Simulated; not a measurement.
CdAg: electron density at the nuclei under pressure

```
Cd Ag
1.0
     3.33000    0.00000    0.00000
     0.00000    3.33000    0.00000
     0.00000    0.00000    3.33000
Cd Ag
1 1
Direct
  0.50000 0.50000 0.50000
  0.00000 0.00000 0.00000
```

Atom numbers follow the list: Cd1, Ag2.

The cell is COD entry 9008796, as deposited and not checked against the literature; nothing was relaxed.

Theory: DFT, PBE, all-electron PAW with datasets made for the crystal, scalar-relativistic.

Numerical set-up: a Γ-centred 12×12×12 k mesh, Fermi–Dirac smearing of 0.05 eV, cutoff 260 eV (chosen by the program for this cell), no spin polarisation.

The contact density is the mean electron density over the nuclear volume; its changes follow the s electrons' response to bonding and compression. Changes below are taken from the unscaled cell, where it is 1.03591e+06 e/Å³ at Cd1, 948418 e/Å³ at Ag2.

The datasets are made afresh for each cell, so very small changes are uncertain.

**Question.** Does compression raise or lower the contact density at Ag2?

**Answer.** It raises it, by 7.26 e/Å³ over the whole range.

**Question.** Tabulate the changes with volume.

**Answer.** 
```tsv
V/V(cell)	P (GPa)	Δρ(0) Cd1 (e/Å³)	Δρ(0) Ag2 (e/Å³)
0.9405	11.5	1.35	3.89
1.0000	4.4	0.00	0.00
1.0600	-0.5	-0.66	-3.37
```

Run times: 3 timed runs behind this (inputs of 2 atoms) took 8.9 to 18 s of wall time each, on one thread (processor not recorded). The program was a development build.
